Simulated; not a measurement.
# HfOs: how the free axis answers a strain

HfOs, Pm-3m, a = 3.261 Å. The structure is a COD entry; whether it is the stable form wasn't checked. The program: PBE, PAW, 420 eV, Γ-centred 14×14×14 mesh on 2 atoms, Gaussian smearing 0.10 eV; no spin polarisation. Series: biaxial strain in the a-b plane, c and atoms relaxed; x is the strain in per cent. y is the change of c in per cent of 3.261 Å.

```
x (%) y (%)
 -4.5      ?
 -3.0   2.13
 -1.5   0.97
  0.0   0.00
  1.5  -0.88
  3.0  -1.66
  4.5  -2.40
```

Q: Fit y = c1 x + c2 x² to the other rows, say what c1 measures, and predict the missing y.

A: Least squares on the rows shown. y = −0.6330 x + 0.02321 x². With no stress along c, c1 = −2C12/C11 = -0.633. At x = -4.5 the fit asked for gives 3.32 %. The run gave 4.06 %, so the fit is 0.74 % too low, 11 % of the span of the series, against an rms of 0.03 % on the fitted rows. The row lies outside the fitted range. With a term in x³ added, a fit to the same known rows predicts 3.45 %, no real gain.

Spin–orbit coupling is left out, which can shift energies with elements as heavy as these.

Wall time of the runs with 2 atoms in the input, where recorded: PBE single point, 5.6 s; PBE cell relaxation (6 runs), 67 to 81 s each. They ran on one thread (processor not recorded). This isn't a like-for-like benchmark. The program was a development build.
